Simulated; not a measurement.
What moves the field gradients of KY3F10?

Cell of run 1: a measured structure from the Crystallography Open Database (COD), taken as it stands.

Space group Fm-3m (No. 225); a = 11.5439 Å.

| site | Wyckoff | site symmetry | x | y | z |
| --- | --- | --- | --- | --- | --- |
| K | 8c | -43m | 0.7500 | 0.7500 | 0.7500 |
| Y | 24e | 4m.m | 0.7592 | 0.5000 | 0.5000 |
| F9 | 32f | .3m | 0.8879 | 0.8879 | 0.8879 |
| F17 | 48i | m.m2 | 0.5000 | 0.6659 | 0.6659 |

One atom of each set is listed; the run and its k-mesh use a cell of 28 atoms with edges of 8.16, 8.16, 8.16 Å.

Relaxed positions (PBE, cell held):

K (0.7500, 0.7500, 0.7500)
Y (0.7596, 0.5000, 0.5000)
F9 (0.8875, 0.8875, 0.8875)
F17 (0.5000, 0.6660, 0.6660)

All runs are DFT with the program (plane waves and PAW, scalar-relativistic unless spin–orbit coupling is named, Γ-centred meshes, Fermi–Dirac smearing where given) in this cell.

Run 1: PBE, atoms as given; 420 eV, 4×4×4 k-points, smearing 0.02 eV.
Run 2: PBE, atoms relaxed; 420 eV, 4×4×4 k-points, smearing 0.02 eV.
Run 3: r2SCAN, at the relaxed atoms; 500 eV, 4×4×4 k-points, smearing 0.02 eV.

```csv
run,Y V_zz (η),F9 V_zz (η),F17 V_zz (η)
1,4.12 (0.00),-2.23 (0.00),5.12 (0.31)
2,?,?,?
3,4.40 (0.00),-1.96 (0.00),4.85 (0.33)
```

V_zz in 10²¹ V/m²; 3 of the 4 sets of like atoms are followed.

**Question.** Estimate the row of run 2.

**Answer.** Y: 4.17 (0.00); F9: -2.13 (0.00); F17: 5.19 (0.31). It lies nearest to run 1, from whose tensors on these sites it differs by 0.10 at most (largest principal value of the difference, on F9). Taken one at a time, the functional (r2SCAN with its higher cutoff) moves the tensors on these sites by up to 0.34 (largest principal value of the change, on F17), the positions of the atoms (as given or relaxed) by 0.10 (F9).

Without spin–orbit coupling (the program notes it for Y) the gradients can shift by some per cent, and by up to a factor of two, as the program warns.

Run times: 3 timed runs behind this (inputs of 28 atoms) took 41 to 78 s of wall time each, on one thread of Intel Xeon Platinum 8259CL (Skylake/Cascade Lake). Launch command: `dft run input.yaml --threads 1 --pin off --max-ram 3072MiB --backend cpu --events-out ev --progress --plain --runs-dir out`. The hosts were shared, so the times are rough. The program was a development build.
